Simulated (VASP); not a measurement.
BaO:

```xyz
2
Lattice="0.0000 2.7500 2.7500 2.7500 0.0000 2.7500 2.7500 2.7500 0.0000" Properties=species:S:1:pos:R:3 pbc="T T T"
Ba    0.0000    0.0000    0.0000
O     2.7500    2.7500    2.7500
```

* Program: VASP 6.6.1
* Task: relaxation of cell and atoms
* Functional: RPBE
* Dispersion: D4
* Potentials or basis: VASP PAW PBE potentials, release 64 (Ba_sv, O_s)
* Cutoff: 480 eV
* k mesh: 8 × 8 × 8
* Occupations: fermi-dirac, width 0.1 eV
* Spin: no spin polarisation

At the start: pressure 4.7 GPa; volume 20.80 Å³/atom.

Problem. Where does the relaxation end?

Solution. Over 4 steps the energy falls by 19.6 meV/atom and the volume is 22.11 Å³/atom (+6.3 %); space group Fm-3m (No. 225, to 0.05 Å).

Step by step:
```
step  energy change (eV)  largest force (eV/Å)  pressure (GPa)  volume (Å³)
   1              0.0000                0.0000            4.68        41.59
   2             -0.0146                0.0000            3.59        42.14
   3             -0.0388                0.0000            0.33        44.02
   4             -0.0392                0.0000            0.03        44.23
```

Final structure:
```yaml
crystal:
  lattice:
    - [0.00000, 2.80682, 2.80682]
    - [2.80682, 0.00000, 2.80682]
    - [2.80682, 2.80682, 0.00000]
  atoms:
    - { symbol: Ba, position: [0.00000, 0.00000, 0.00000] }
    - { symbol: O, position: [0.50000, 0.50000, 0.50000] }
```

Caveat: the PAW data sets were made with another functional, which shifts forces and pressure a little.

Time and hardware: the RPBE+D4 cell relaxation behind this (2 atoms in its input) needed 30 s on one MPI rank of Intel Xeon 6975P-C (Granite Rapids). The host was shared with other jobs, which can slow a run.
